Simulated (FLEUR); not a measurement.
# Ge2W (I4/mmm) in FLEUR: further runs

The runs below take Ge2W through band structure, equation of state, with r2SCAN.

Everything below comes from runs of FLEUR MaX-R8.1 (later development tree). Logs are shortened: lines on timing, memory, paths and dates and some standing lists are left out, and cuts for length are marked.

### Step 1. Starting point

The structure is tetragonal, space group I4/mmm (No. 139). The conventional cell has a = 3.320 Å, b = 3.320 Å, c = 8.192 Å, α = 90.00°, β = 90.00°, γ = 90.00°. W (site symmetry 4/mmm) is surrounded by 10 Ge at 2.72 to 2.73 Å. Around Ge (site symmetry 4mm) lie 5 Ge at 2.72 to 2.73 Å and 5 W at 2.72 to 2.73 Å.

### Step 2. Band structure, r2SCAN

Contents of inp.xml:

```xml
<?xml version="1.0" encoding="UTF-8" standalone="no"?>
<fleurInput fleurInputVersion="0.39">
   <comment>
      Ge2W                                                                                                
   </comment>
   <calculationSetup>
      <cutoffs Kmax="4.12" Gmax="12.8" GmaxXC="12.8" numbands="0"/>
      <scfLoop itmax="80" minDistance="0.0001" maxIterBroyd="30" imix="Anderson" alpha="0.05" precondParam="0.0" spinf="2.0" sdNocoIR="T"/>
      <coreElectrons ctail="F" frcor="F" kcrel="0" coretail_lmax="0"/>
      <xcFunctional name="LibXC" relativisticCorrections="F">
         <LibXCName exchange="mgga_x_r2scan" correlation="mgga_c_r2scan"/>
         <AuxGGA exchange="117" correlation="130"/>
      </xcFunctional>
      <magnetism jspins="1"/>
      <soc l_soc="F" theta="0.0" phi="0.0" spav="F"/>
      <expertModes spex="0" secvar="F"/>
      <geometryOptimization l_f="F" forcealpha="1.0" forcemix="BFGS" epsdisp="0.00001" epsforce="0.00001"/>
      <ldaU l_linMix="F" mixParam="0.05" spinf="1.0"/>
   </calculationSetup>
   <cell>
      <bzIntegration valenceElectrons="72.0" mode="hist" fermiSmearingEnergy="0.00183747">
         <kPointListSelection listName="default-1"/>
         <!-- k-points included here -->
         <xi:include xmlns:xi="http://www.w3.org/2001/XInclude" href="kpts.xml"> </xi:include>
      </bzIntegration>
[... 36 lines left out ...]
         <lo type="SCLO" l="0" n="3" eDeriv="0"/>
         <lo type="SCLO" l="1" n="3" eDeriv="0"/>
         <lo type="SCLO" l="1" n="3" eDeriv="1"/>
         <lo type="HELO" l="2" n="4" eDeriv="0"/>
         <lo type="HELO" l="2" n="4" eDeriv="1"/>
         <lo type="SCLO" l="3" n="4" eDeriv="2"/>
      </species>
   </atomSpecies>
   <atomGroups>
      <atomGroup species="Tungsten (W)">
         <relPos label="                   1">.0000000000 .0000000000 .0000000000</relPos>
         <force calculate="T" relaxXYZ="TTT"/>
      </atomGroup>
      <atomGroup species="Germanium (Ge)">
         <relPos label="                   2">-.3333000000 -.3333000000 .0000000000</relPos>
         <relPos label="                   3">.3333000000 .3333000000 .0000000000</relPos>
         <force calculate="T" relaxXYZ="TTT"/>
      </atomGroup>
   </atomGroups>
   <output dos="F" band="F" slice="F">
      <checks vchk="F" cdinf="F"/>
      <bandDOS minEnergy="-.5*Htr" maxEnergy="0.5*Htr" sigma="0.015" storeEVData="T"/>
      <vacuumDOS vacdos="F" integ="F" star="F" nstars="0" locx1="0.0" locy1="0.0" locx2="0.0" locy2="0.0" nstm="0" tworkf="0.0"/>
      <unfoldingBand unfoldBand="F" supercellX="1" supercellY="1" supercellZ="1"/>
      <plotting iplot="0" polar="F">
         <plot TwoD="T" vec1="  1.0  0.0  0.0" vec2="  0.0  1.0  0.0" vec3="  0.0  0.0  1.0" zero="  0.0  0.0  0.0" file="plot"/>
      </plotting>
      <chargeDensitySlicing numkpt="0" minEigenval="0.0" maxEigenval="0.0" nnne="0" pallst="F"/>
      <specialOutput eonly="F"/>
      <moessbauerParams electricFieldGradient="T" isomerShift="T" coreHyperfine="T" valenceHyperfine="T"/>
      <magneticCircularDichroism mcd="F" energyLo="-10.0" energyUp="0.0"/>
   </output>
  <!-- We include the file relax.xml here to enable relaxations (see documentation) -->
  <xi:include xmlns:xi="http://www.w3.org/2001/XInclude" href="relax.xml"> <xi:fallback/> </xi:include>
</fleurInput>
```

Contents of crystal.txt:

```
Ge2W
&input cartesian=F /
-1.6600000000  1.6600000000  4.0960000000
1.6600000000  -1.6600000000  4.0960000000
1.6600000000  1.6600000000  -4.0960000000
1.8897261246
1.0 1.0 1.0

3
74 0.0000000000  0.0000000000  0.0000000000
32 0.6667000000  0.6667000000  0.0000000000
32 0.3333000000  0.3333000000  0.0000000000

&kpt div1=11 div2=11 div3=11 gamma=T /
```

Contents of inp.xml (bands):

```
<?xml version="1.0" encoding="UTF-8" standalone="no"?>
<fleurInput fleurInputVersion="0.39">
   <comment>
      Ge2W                                                                                                
   </comment>
   <calculationSetup>
      <cutoffs Kmax="4.12" Gmax="12.8" GmaxXC="12.8" numbands="0"/>
      <scfLoop itmax="80" minDistance="0.0001" maxIterBroyd="30" imix="Anderson" alpha="0.05" precondParam="0.0" spinf="2.0" sdNocoIR="T"/>
      <coreElectrons ctail="F" frcor="F" kcrel="0" coretail_lmax="0"/>
      <xcFunctional name="LibXC" relativisticCorrections="F">
         <LibXCName exchange="mgga_x_r2scan" correlation="mgga_c_r2scan"/>
         <AuxGGA exchange="117" correlation="130"/>
      </xcFunctional>
      <magnetism jspins="1"/>
      <soc l_soc="F" theta="0.0" phi="0.0" spav="F"/>
      <expertModes spex="0" secvar="F"/>
      <geometryOptimization l_f="F" forcealpha="1.0" forcemix="BFGS" epsdisp="0.00001" epsforce="0.00001"/>
      <ldaU l_linMix="F" mixParam="0.05" spinf="1.0"/>
   </calculationSetup>
   <cell>
      <bzIntegration valenceElectrons="72.0" mode="hist" fermiSmearingEnergy="0.00183747">
         <kPointListSelection listName="path-1"/>
         <!-- k-points included here -->
         <xi:include xmlns:xi="http://www.w3.org/2001/XInclude" href="kpts.xml"> </xi:include>
      </bzIntegration>
[... 37 lines left out ...]
         <lo type="SCLO" l="1" n="3" eDeriv="0"/>
         <lo type="SCLO" l="1" n="3" eDeriv="1"/>
         <lo type="HELO" l="2" n="4" eDeriv="0"/>
         <lo type="HELO" l="2" n="4" eDeriv="1"/>
         <lo type="SCLO" l="3" n="4" eDeriv="2"/>
      </species>
   </atomSpecies>
   <atomGroups>
      <atomGroup species="Tungsten (W)">
         <relPos label="                   1">.0000000000 .0000000000 .0000000000</relPos>
         <force calculate="T" relaxXYZ="TTT"/>
      </atomGroup>
      <atomGroup species="Germanium (Ge)">
         <relPos label="                   2">-.3333000000 -.3333000000 .0000000000</relPos>
         <relPos label="                   3">.3333000000 .3333000000 .0000000000</relPos>
         <force calculate="T" relaxXYZ="TTT"/>
      </atomGroup>
   </atomGroups>
   <output dos="F" band="T" slice="F">
      <checks vchk="F" cdinf="F"/>
      <bandDOS minEnergy="-.5*Htr" maxEnergy="0.5*Htr" sigma="0.015" storeEVData="T"/>
      <vacuumDOS vacdos="F" integ="F" star="F" nstars="0" locx1="0.0" locy1="0.0" locx2="0.0" locy2="0.0" nstm="0" tworkf="0.0"/>
      <unfoldingBand unfoldBand="F" supercellX="1" supercellY="1" supercellZ="1"/>
      <plotting iplot="0" polar="F">
         <plot TwoD="T" vec1="  1.0  0.0  0.0" vec2="  0.0  1.0  0.0" vec3="  0.0  0.0  1.0" zero="  0.0  0.0  0.0" file="plot"/>
      </plotting>
      <chargeDensitySlicing numkpt="0" minEigenval="0.0" maxEigenval="0.0" nnne="0" pallst="F"/>
      <specialOutput eonly="F"/>
      <moessbauerParams electricFieldGradient="T" isomerShift="T" coreHyperfine="T" valenceHyperfine="T"/>
      <magneticCircularDichroism mcd="F" energyLo="-10.0" energyUp="0.0"/>
   </output>
  <!-- We include the file relax.xml here to enable relaxations (see documentation) -->
  <xi:include xmlns:xi="http://www.w3.org/2001/XInclude" href="relax.xml"> <xi:fallback/> </xi:include>
</fleurInput>
```

Potentials or basis: all-electron, FLAPW.

The run is started by

```bash
> inpgen -f crystal.txt -profile fastHighL
> # inp.xml edited to the form shown
> fleur_MPI
> fleur_MPI   # second run, on inp.xml (bands)
```

What it wrote:

```text
Welcome to FLEUR        (www.flapw.de)
      MaX-Release 8.1          (www.max-centre.eu)
 func_ids         498         497         498         497
 MetaGGA potential functional detected - V_tau will be computed
 Auxiliary Potential for radial basis: exchange=         117  correlation=         130
The functional 'Re-regularized SCAN exchange by Furness et al' is an exchange functional, it belongs to the 'MGGA' family and is defined in the reference(s):
[1] J. W. Furness, A. D. Kaplan, J. Ning, J. P. Perdew, and J. Sun.,  J. Phys. Chem. Lett. 11, 8208-8215 (2020)
[2] J. W. Furness, A. D. Kaplan, J. Ning, J. P. Perdew, and J. Sun.,  J. Phys. Chem. Lett. 11, 9248-9248 (2020)
The functional 'Re-regularized SCAN correlation by Furness et al' is a correlation functional, it belongs to the 'MGGA' family and is defined in the reference(s):
[1] J. W. Furness, A. D. Kaplan, J. Ning, J. P. Perdew, and J. Sun.,  J. Phys. Chem. Lett. 11, 8208-8215 (2020)
[2] J. W. Furness, A. D. Kaplan, J. Ning, J. P. Perdew, and J. Sun.,  J. Phys. Chem. Lett. 11, 9248-9248 (2020)
 Using same functional for VXC and EXC

 ========== k-point set info ==========
 Selected k-point list: default-1
 k-point list type: mesh
 11 x 11 x 11
 Number of k points: 126

 ------------Calculation Setup---------------------------
 Number of MPI-tasks      :            1
 Number of PE/node        :            1
 Number of OMP-threads    :            1
 Most efficient MPI parallelization for:
           1           2           3           6           7           9          14          18          21          42          63         126
 Additional eigenvalue parallelization possible
 Number of basis functions:          494
 Approximate size of matrices (H+S) per k-point:         0.004 GB
 --------------------------------------------------------
The functional 'Hammer, Hansen, and Norskov' is an exchange functional, it belongs to the 'GGA' family and is defined in the reference(s):
[... 6 lines left out ...]
 Reset of history
 Reset of history
 Iteration:     1   Distance:      39.80461488 me/bohr^3
The functional 'Hammer, Hansen, and Norskov' is an exchange functional, it belongs to the 'GGA' family and is defined in the reference(s):
[1] B. Hammer, L. B. Hansen, and J. K. Nørskov.,  Phys. Rev. B 59, 7413 (1999)
The functional 'Perdew, Burke & Ernzerhof' is a correlation functional, it belongs to the 'GGA' family and is defined in the reference(s):
[1] J. P. Perdew, K. Burke, and M. Ernzerhof.,  Phys. Rev. Lett. 77, 3865 (1996)
[2] J. P. Perdew, K. Burke, and M. Ernzerhof.,  Phys. Rev. Lett. 78, 1396 (1997)
 Using same functional for VXC and EXC
 Iteration:     2   Distance:      37.75302517 me/bohr^3
The functional 'Hammer, Hansen, and Norskov' is an exchange functional, it belongs to the 'GGA' family and is defined in the reference(s):
[1] B. Hammer, L. B. Hansen, and J. K. Nørskov.,  Phys. Rev. B 59, 7413 (1999)
The functional 'Perdew, Burke & Ernzerhof' is a correlation functional, it belongs to the 'GGA' family and is defined in the reference(s):
[1] J. P. Perdew, K. Burke, and M. Ernzerhof.,  Phys. Rev. Lett. 77, 3865 (1996)
[2] J. P. Perdew, K. Burke, and M. Ernzerhof.,  Phys. Rev. Lett. 78, 1396 (1997)
 Using same functional for VXC and EXC
 Iteration:     3   Distance:      35.83560734 me/bohr^3
The functional 'Hammer, Hansen, and Norskov' is an exchange functional, it belongs to the 'GGA' family and is defined in the reference(s):
[1] B. Hammer, L. B. Hansen, and J. K. Nørskov.,  Phys. Rev. B 59, 7413 (1999)
The functional 'Perdew, Burke & Ernzerhof' is a correlation functional, it belongs to the 'GGA' family and is defined in the reference(s):
[1] J. P. Perdew, K. Burke, and M. Ernzerhof.,  Phys. Rev. Lett. 77, 3865 (1996)
[2] J. P. Perdew, K. Burke, and M. Ernzerhof.,  Phys. Rev. Lett. 78, 1396 (1997)
 Using same functional for VXC and EXC
 Iteration:     4   Distance:       2.83108623 me/bohr^3
The functional 'Hammer, Hansen, and Norskov' is an exchange functional, it belongs to the 'GGA' family and is defined in the reference(s):
[1] B. Hammer, L. B. Hansen, and J. K. Nørskov.,  Phys. Rev. B 59, 7413 (1999)
The functional 'Perdew, Burke & Ernzerhof' is a correlation functional, it belongs to the 'GGA' family and is defined in the reference(s):
[1] J. P. Perdew, K. Burke, and M. Ernzerhof.,  Phys. Rev. Lett. 77, 3865 (1996)
[2] J. P. Perdew, K. Burke, and M. Ernzerhof.,  Phys. Rev. Lett. 78, 1396 (1997)
 Using same functional for VXC and EXC
 Iteration:     5   Distance:       1.54431436 me/bohr^3
The functional 'Hammer, Hansen, and Norskov' is an exchange functional, it belongs to the 'GGA' family and is defined in the reference(s):
[1] B. Hammer, L. B. Hansen, and J. K. Nørskov.,  Phys. Rev. B 59, 7413 (1999)
The functional 'Perdew, Burke & Ernzerhof' is a correlation functional, it belongs to the 'GGA' family and is defined in the reference(s):
[1] J. P. Perdew, K. Burke, and M. Ernzerhof.,  Phys. Rev. Lett. 77, 3865 (1996)
[2] J. P. Perdew, K. Burke, and M. Ernzerhof.,  Phys. Rev. Lett. 78, 1396 (1997)
 Using same functional for VXC and EXC
 Iteration:     6   Distance:       1.26731082 me/bohr^3
The functional 'Hammer, Hansen, and Norskov' is an exchange functional, it belongs to the 'GGA' family and is defined in the reference(s):
[1] B. Hammer, L. B. Hansen, and J. K. Nørskov.,  Phys. Rev. B 59, 7413 (1999)
The functional 'Perdew, Burke & Ernzerhof' is a correlation functional, it belongs to the 'GGA' family and is defined in the reference(s):
[1] J. P. Perdew, K. Burke, and M. Ernzerhof.,  Phys. Rev. Lett. 77, 3865 (1996)
[2] J. P. Perdew, K. Burke, and M. Ernzerhof.,  Phys. Rev. Lett. 78, 1396 (1997)
 Using same functional for VXC and EXC
[... 33 lines left out ...]
[2] J. P. Perdew, K. Burke, and M. Ernzerhof.,  Phys. Rev. Lett. 78, 1396 (1997)
 Using same functional for VXC and EXC
 Iteration:    12   Distance:       0.01110280 me/bohr^3
The functional 'Hammer, Hansen, and Norskov' is an exchange functional, it belongs to the 'GGA' family and is defined in the reference(s):
[1] B. Hammer, L. B. Hansen, and J. K. Nørskov.,  Phys. Rev. B 59, 7413 (1999)
The functional 'Perdew, Burke & Ernzerhof' is a correlation functional, it belongs to the 'GGA' family and is defined in the reference(s):
[1] J. P. Perdew, K. Burke, and M. Ernzerhof.,  Phys. Rev. Lett. 77, 3865 (1996)
[2] J. P. Perdew, K. Burke, and M. Ernzerhof.,  Phys. Rev. Lett. 78, 1396 (1997)
 Using same functional for VXC and EXC
 Iteration:    13   Distance:       0.00272638 me/bohr^3
The functional 'Hammer, Hansen, and Norskov' is an exchange functional, it belongs to the 'GGA' family and is defined in the reference(s):
[1] B. Hammer, L. B. Hansen, and J. K. Nørskov.,  Phys. Rev. B 59, 7413 (1999)
The functional 'Perdew, Burke & Ernzerhof' is a correlation functional, it belongs to the 'GGA' family and is defined in the reference(s):
[1] J. P. Perdew, K. Burke, and M. Ernzerhof.,  Phys. Rev. Lett. 77, 3865 (1996)
[2] J. P. Perdew, K. Burke, and M. Ernzerhof.,  Phys. Rev. Lett. 78, 1396 (1997)
 Using same functional for VXC and EXC
 Iteration:    14   Distance:       0.00055920 me/bohr^3
The functional 'Hammer, Hansen, and Norskov' is an exchange functional, it belongs to the 'GGA' family and is defined in the reference(s):
[1] B. Hammer, L. B. Hansen, and J. K. Nørskov.,  Phys. Rev. B 59, 7413 (1999)
The functional 'Perdew, Burke & Ernzerhof' is a correlation functional, it belongs to the 'GGA' family and is defined in the reference(s):
[1] J. P. Perdew, K. Burke, and M. Ernzerhof.,  Phys. Rev. Lett. 77, 3865 (1996)
[2] J. P. Perdew, K. Burke, and M. Ernzerhof.,  Phys. Rev. Lett. 78, 1396 (1997)
 Using same functional for VXC and EXC
 Iteration:    15   Distance:       0.00040800 me/bohr^3
The functional 'Hammer, Hansen, and Norskov' is an exchange functional, it belongs to the 'GGA' family and is defined in the reference(s):
[1] B. Hammer, L. B. Hansen, and J. K. Nørskov.,  Phys. Rev. B 59, 7413 (1999)
The functional 'Perdew, Burke & Ernzerhof' is a correlation functional, it belongs to the 'GGA' family and is defined in the reference(s):
[1] J. P. Perdew, K. Burke, and M. Ernzerhof.,  Phys. Rev. Lett. 77, 3865 (1996)
[2] J. P. Perdew, K. Burke, and M. Ernzerhof.,  Phys. Rev. Lett. 78, 1396 (1997)
 Using same functional for VXC and EXC
 Iteration:    16   Distance:       0.00007372 me/bohr^3

 ********************************************************************
 Run finished successfully
 Stop message:
   all done
 ********************************************************************
```

It took 13 min on 1 thread of Intel Xeon at 2.50GHz (Skylake/Cascade Lake), shared host; peak memory 0.13 GiB.

Results:

| Quantity | Value |
| --- | --- |
| Free energy | -554114.6056 eV |
| Band gap along the path | none (metal or under the smearing width) |
| Valence electrons inside the program's atomic spheres | W 25.56; Ge 20.67 (radii W 2.38, Ge 2.38 bohr) |

Levels at the corners of the path, in eV from the Fermi level:
```tsv
point	band 34	band 35	band 36	band 37	band 38	band 39
Γ	-2.84	-2.84	0.71	2.23	3.61	3.61
X	-4.89	-3.06	-1.58	2.60	2.72	2.75
Y	-4.67	-2.93	-2.08	1.72	2.22	2.59
S	-2.60	-2.49	-0.03	1.91	3.57	3.75
Γ	-2.84	-2.84	0.71	2.23	3.61	3.61
Z	-0.97	-0.97	-0.49	-0.49	0.76	3.16
S1	-2.60	-2.49	-0.03	1.91	3.57	3.75
N	-2.54	-2.52	-0.09	2.49	3.19	3.31
P	-3.28	-2.29	-2.29	-0.53	2.72	3.57
Y1	-4.67	-2.93	-2.08	1.72	2.22	2.59
Z	-0.97	-0.97	-0.49	-0.49	0.76	3.16
X	-4.89	-3.06	-1.58	2.60	2.72	2.75
P	-3.28	-2.29	-2.29	-0.53	2.72	3.57
```

Core levels (eV from the Fermi level):
```
atom                                                                                                                                                                                                           levels
 1 W  1s1/2 -69397.9, 2s1/2 -11965.6, 2p1/2 -11440.0, 2p3/2 -10087.2, 3s1/2 -2751.8, 3p1/2 -2518.2, 3p3/2 -2225.6, 4s1/2 -563.7, 3d3/2 -1833.3, 3d5/2 -1769.7, 4p1/2 -466.9, 4p3/2 -399.1, 4d3/2 -240.3, 4d5/2 -227.8
2 Ge                                                                                                                                                      1s1/2 -10954.0, 2s1/2 -1366.3, 2p1/2 -1214.4, 2p3/2 -1182.5
3 Ge                                                                                                                                                      1s1/2 -10954.0, 2s1/2 -1366.3, 2p1/2 -1214.4, 2p3/2 -1182.5
```

Caveat: the meta-GGA is that of a development version, with a GGA for the radial functions and cores and without core tails; spin-orbit coupling is left out, which moves the levels of the heavy elements.

[end of part 1 of 2]
